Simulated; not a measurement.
Space group I4/mmm (No. 139). a = 3.917 Å, b = 3.917 Å, c = 9.180 Å, α = 90.00°, β = 90.00°, γ = 90.00°
| atom | site | symmetry | x | y | z |
| --- | --- | --- | --- | --- | --- |
| Zr | 2a | 4/mmm | 0.0000 | 0.0000 | 0.0000 |
| Ga | 2b | 4/mmm | 0.5000 | 0.5000 | 0.0000 |
| Ga | 4d | -4m2 | 0.0000 | 0.5000 | 0.2500 |

Equation of state of this ZrGa3 structure (not necessarily the ground state), with shape and atoms relaxed at each volume where symmetry leaves them free. It has no gap at any of these volumes. The calculation used an electronic-structure code, DFT PBE, scalar-relativistic, plane waves, PAW.

Plane waves to 420 eV, a k mesh through Γ of 14×14×14 on the computed 4-atom cell and Gaussian smearing (0.10 eV); no spin polarisation.

| V (Å³/atom) | E − E(largest V) (meV/atom) | P (GPa) |
| --- | --- | --- |
| 15.491 | 52.88 | 16.71 |
| 16.019 | 6.78 | 11.42 |
| 16.548 | -23.28 | 6.95 |
| 17.076 | -39.80 | 3.18 |
| 17.604 | -44.88 | 0.00 |
| 18.132 | -40.30 | -2.69 |
| 18.660 | -27.54 | -4.97 |
| 19.364 | 0.00 | -7.45 |

Problem. Fit a third-order Birch–Murnaghan equation to E(V).

Solution. V0 = 17.60 Å³/atom, B0 = 97 GPa, B0' = 4.6.

Wall-clock times with 4 atoms in the input, where recorded: PBE fixed-volume relaxation (7 runs), 84 s to 1.8 min each; PBE cell relaxation, 2.9 min. They ran on one thread of Arm Neoverse V2. This isn't a like-for-like benchmark. The hosts were shared, and the program was a development build.
